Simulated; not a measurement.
## TiMo: the effect of functional

TiMo:

```
Mo Ti
1.0
     1.61454   -2.39148    0.00000
     1.61454    2.39148    0.00000
     0.00000    0.00000    4.30666
Mo Ti
1 1
Direct
  0.00000 0.00000 0.00000
  0.50000 0.50000 0.50000
```

The cell comes from a database or a generator and needn't be the stable form of this composition.

The cell isn't the ideal one: volume scaled by 1.04.

Alike in all runs:

* Program: an electronic-structure code
* Task: single point
* Potentials or basis: built-in PAW
* k mesh: 10 × 10 × 6
* Occupations: fermi-dirac, width 0.05 eV
* Spin: no spin polarisation

Task: One run gave: pressure -17.0 GPa. Which functional did it use?
A. LDA
B. r2SCAN
C. PBEsol

Result: A.

| functional | cutoff | pressure (GPa) |
| --- | --- | --- |
| LDA | 420 eV (not typed: the program's choice for these potentials) | -17.0 |
| PBEsol | 420 eV (not typed: the program's choice for these potentials) | -12.5 |
| r2SCAN | 500 eV (not typed: the program's choice for these potentials) | -8.4 |

Caveats: the PAW data sets come from PBE, with cores solved anew for the run's functional, which leaves a small shift of forces and pressure.

Wall time of the runs with 2 atoms in the input: PBEsol single point, 3.2 s; LDA single point, 3.6 s; r2SCAN single point, 9.1 s. They ran on one thread of Intel Xeon at 2.3 GHz. This isn't a like-for-like benchmark. The hosts were shared with other jobs. The program was a development build.
